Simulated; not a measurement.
The system is ZrO2.

```
CELL_PARAMETERS angstrom
5.14870 0.00000 0.00000
0.00000 5.20230 0.00000
-0.84776 0.00000 5.25516
ATOMIC_POSITIONS crystal
Zr 0.27620 0.46030 0.70900
Zr 0.72380 0.96030 0.79100
Zr 0.72380 0.53970 0.29100
Zr 0.27620 0.03970 0.20900
O 0.06940 0.16850 0.84630
O 0.93060 0.66850 0.65370
O 0.93060 0.83150 0.15370
O 0.06940 0.33150 0.34630
O 0.44900 0.74410 0.97920
O 0.55100 0.24410 0.52080
O 0.55100 0.25590 0.02080
O 0.44900 0.75590 0.47920
```

Base run:

```yaml
Program: an electronic-structure code
Functional: PBE
Potentials_or_basis: JTH PAW
Cutoff: "1380 eV (not typed: the program's choice for these potentials)"
k_mesh: 5 × 5 × 5
Occupations: fermi-dirac, width 0.05 eV
Spin: no spin polarisation
```

Its results: band gap on the k mesh 3.69 eV, indirect (least direct gap 3.74 eV); pressure 4.6 GPa; largest force 0.138 eV/Å.

Problem. The run is repeated on the same cell with these changes: potentials or basis from JTH PAW to built-in PAW; cutoff from 1380 eV (not typed: the program's choice for these potentials) to 420 eV (not typed: the program's choice for these potentials); hubbard terms from none to Zr d U = 6.2 eV; hubbard projectors from none to ortho-atomic (the default). What comes out?

Solution. Band gap on the k mesh 4.81 eV, indirect (least direct gap 4.87 eV); pressure 12.8 GPa; largest force 0.263 eV/Å.

Wall-clock times with 12 atoms in the input: PBE+U band structure, 55 s; PBE band structure, 2.8 min. They ran on 2 threads of Arm Neoverse V1. Launch command: `dft run input.yaml --threads 2 --pin off --max-ram 5120MiB --backend cpu --events-out ev --progress --plain --runs-dir out`. The times give a sense of scale, and aren't a controlled comparison. The hosts were shared with other jobs. The program was a development build.
